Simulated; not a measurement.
Runs of the program on Li2S. The structure is cubic, space group Fm-3m (No. 225). The conventional cell has a = 5.689 Å, b = 5.689 Å, c = 5.689 Å, α = 90.00°, β = 90.00°, γ = 90.00°. S (site symmetry m-3m) is surrounded by 8 Li at 2.46 Å. Li (site symmetry -43m) has 4 S at 2.46 Å as nearest neighbours.

```tsv
task	level	cell	cutoff (eV)	basis error allowed	gap on the mesh (eV)	pressure (GPa)	V0 of scaled cells (Å³/atom)	B0 (GPa)
single point	PBEsol	atoms moved at random, drawn with an rms of 0.05 Å	175	0.001 eV/atom	3.17	-0.6	-	-
single point	PBEsol	as given	167	0.001 eV/atom	3.22	-0.8	-	-
equation of state	PBEsol	as given	-	0.001 eV/atom	-	-	15.06	(a)
equation of state	r2SCAN	as given	-	0.002 eV/atom	-	-	(b)	43
```

Alike in all rows: potentials or basis all-electron LAPW, scalar-relativistic; no spin polarisation; k mesh 8 × 8 × 8; smearing fermi-dirac 0.05 eV.

Q: Estimate the missing entries.

A: (a) 42; (b) 15.36.

A k mesh can miss the band edges.

Cost: 4 timed runs behind this (inputs of 3 atoms) took 2.9 to 35 s of wall time each, on 2 threads of various AMD EPYC and Arm Neoverse processors. The hosts were shared with other jobs. The program was a development build.
